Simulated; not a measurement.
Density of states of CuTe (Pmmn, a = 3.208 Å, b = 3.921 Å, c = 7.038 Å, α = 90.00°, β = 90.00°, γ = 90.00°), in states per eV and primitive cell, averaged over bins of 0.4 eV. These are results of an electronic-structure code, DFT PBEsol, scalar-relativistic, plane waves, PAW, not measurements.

Plane waves to 420 eV, a k mesh through Γ of 14×10×6 on the computed 4-atom cell and Gaussian smearing (0.10 eV); no spin polarisation.

The cell is relaxed at this level. The states (both spins) are summed by tetrahedra on a 21×15×9 mesh at the self-consistent density. Energies are bin centres; the table starts no lower than −8 eV and ends at 6 eV, or lower where the solved bands end.

It is a metal at this level.

```csv
E − E_F (eV),total,Cu 3d,Te 5p,Cu 4s,Te 5s
-6.65,0.15,0.01,0.08,0.03,0.02
-6.25,0.69,0.07,0.36,0.17,0.08
-5.85,2.65,0.37,1.54,0.55,0.17
-5.45,3.04,0.62,1.64,0.59,0.15
-5.05,1.99,0.60,0.98,0.30,0.09
-4.65,2.77,1.27,1.19,0.18,0.09
-4.25,5.20,2.97,1.87,0.17,0.13
-3.85,6.66,4.70,1.66,0.12,0.11
-3.45,10.78,8.91,1.50,0.10,0.15
-3.05,10.26,8.42,1.51,0.08,0.10
-2.65,8.25,7.59,0.51,0.04,0.04
-2.25,7.44,6.47,0.81,0.05,0.04
-1.85,3.96,2.30,1.40,0.11,0.04
-1.45,4.05,1.96,1.81,0.13,0.05
-1.05,3.13,1.19,1.70,0.09,0.04
-0.65,2.18,0.69,1.33,0.05,0.03
-0.25,1.68,0.41,1.15,0.02,0.03
0.15,1.34,0.26,0.99,0.01,0.03
0.55,1.11,0.17,0.88,0.01,0.02
0.95,0.58,0.05,0.47,0.01,0.02
1.35,0.60,0.03,0.50,0.02,0.02
1.75,0.81,0.04,0.51,0.14,0.03
2.15,1.16,0.04,0.57,0.28,0.04
2.55,2.40,0.09,0.86,0.58,0.05
2.95,2.63,0.08,0.71,0.81,0.07
3.35,2.32,0.07,0.58,0.84,0.06
3.75,2.12,0.06,0.50,0.74,0.04
4.15,2.14,0.05,0.51,0.73,0.04
4.55,1.61,0.02,0.19,0.33,0.01
4.95,1.27,0.01,0.10,0.17,0.01
5.35,1.53,0.01,0.08,0.10,0.01
5.75,1.85,0.01,0.07,0.10,0.01
```

The columns after the total are the Löwdin projections on the occupied valence shells of the potentials. The rest of the total lies in shells that are empty in the free atom, which aren't projected, and between the atoms.

Spin-orbit coupling is left out, which matters for the bands of heavy elements. The cell holds layers, and where no dispersion correction was added their binding is poorly described.

Timing: 3 timed runs behind this took 1.9 s to 3.2 min of wall time each, on 1 to 4 threads of Arm Neoverse V1 (where recorded). For example: PBEsol single point, 3.2 min on one thread. Launch command of the longest: `dft run input.yaml --threads 1 --pin off --max-ram 2560MiB --backend cpu --events-out ev --progress --plain --runs-dir out`. Some hosts were shared, so the times are rough. The program was a development build.
